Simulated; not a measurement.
# ZrB: stiffness from a series of strains

```xyz
2
Lattice="0.0000 2.3250 2.3250 2.3250 0.0000 2.3250 2.3250 2.3250 0.0000" Properties=species:S:1:pos:R:3 pbc="T T T"
Zr    0.0000    0.0000    0.0000
B     2.3250    2.3250    2.3250
```

Atoms are numbered in the order listed.

The conventional cell has a = 4.650 Å, b = 4.650 Å, c = 4.650 Å, α = 90.00°, β = 90.00°, γ = 90.00°. Around Zr (atom 1) lie 6 B at 2.33 Å. Around B (atom 2) lie 6 Zr at 2.33 Å.

The cell comes from COD entry 9008776, which wasn't checked; take it as a given geometry.

Spin polarisation is left out, and whether a magnetic state lies lower isn't shown here.

Method: DFT, PBEsol, all-electron LAPW, scalar-relativistic.

Sampling and basis: a Γ-centred 14×14×14 k mesh, Fermi–Dirac smearing of 0.05 eV, basis error target 0.25 meV/atom, no spin polarisation.

The strain is applied along the Cartesian axes of the cell as listed (the other components stay zero). Fractional coordinates are held (clamped ions).

σ is the change of stress from the unstrained cell, whose pressure is 29.4 GPa (positive in compression); in σ tension is positive, so slopes are stress–strain coefficients at that pressure. In a metal the k mesh adds noise.

Only quantities that a quadratic follows smoothly over the whole series are listed; rougher ones are left out.

```
    εzz  σzz (GPa)  σxx (GPa)
-0.0200     -12.75      -2.38
-0.0100      -6.20      -1.17
 0.0000       0.00       0.00
 0.0200      11.19       2.15
```

Question: Fit the series and read off the stiffness at zero strain.

Answer: Least-squares fits y = p0 + p1 x + p2 x² to the rows give σzz (GPa): p1 = 599, p2 = -1900; σxx (GPa): p1 = 113, p2 = -280. So C11 = 599 GPa and C12 = 113 GPa, which gives B = (C11 + 2 C12)/3 = 275 GPa.

Question: One run, at εzz = 0.0100, is withheld. Predict its row.

Answer: The fits give 5.78, 1.10; the run gave 5.79, 1.11.

Cost: 5 timed runs behind this (inputs of 2 atoms) took 19 to 37 s of wall time each (median 35 s), on one thread of Intel Xeon Platinum 8488C (Sapphire Rapids). Launch command: `dft run input.yaml --threads 1 --pin off --max-ram 3072MiB --backend cpu --events-out ev --progress --plain --runs-dir out`. The hosts were shared with other jobs. The program was a development build.
